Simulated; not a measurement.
Sc₂Co

```
Sc Co
1.0
    -3.18850    3.18850    2.80900
     3.18850   -3.18850    2.80900
     3.18850    3.18850   -2.80900
Sc Co
4 2
Direct
  0.67440 0.17440 0.84880
  0.17440 0.32560 0.50000
  0.32560 0.82560 0.15120
  0.82560 0.67440 0.50000
  0.25000 0.25000 0.00000
  0.75000 0.75000 0.00000
```

Atoms are numbered in the order listed.

The cell is COD entry 1524513, as deposited and not checked against the literature; nothing was relaxed.

Levels of theory: DFT, PBE, all-electron LAPW, scalar-relativistic; DFT, PBE, PAW with the program's default frozen-core files, scalar-relativistic.

For LAPW: a Γ-centred 7×7×6 k mesh, Fermi–Dirac smearing of 0.03 eV, basis error target 0.5 meV/atom, spin-polarised from start moments Co5 2, Co6 2 μB (the moments died away, and the run ended non-magnetic); this mesh doesn't keep the crystal's whole symmetry, which leaves small spurious terms. PAW takes a cutoff of 420 eV at this cell. The runs share mesh, smearing and spin set-up. Values come from LAPW unless marked.

```
Bader charges (from the PAW run)                                                                                       : Sc1 +1.02, Co5 -2.04 e
Density of states at the Fermi level (0.2 eV bin)                                                                      : 7.19 states/eV per cell
Band gap                                                                                                               : none: bands cross the Fermi level, a metal
Löwdin charges (with 0.83 e of the cell spilling out of the atomic basis, so their sizes and signs hang on that basis) : Sc1 0.19, Co5 0.03 e
Volume per atom                                                                                                        : 19.04 Å³
```

Q: Predict this quantity. Stress xx, yy, zz (compression positive).

A: -2.45, -2.45, -1.53 GPa.

Q: Predict this quantity. Largest force.

A: 0.197 eV/Å on Sc4.

Q: Predict this quantity. Pressure at this cell.

A: -2.14 GPa.

Cost: of two timed runs behind this (inputs of 6 atoms), the shorter took 94 s of wall time and the longer 7.2 min, on 2 threads (processor not recorded). The program was a development build.
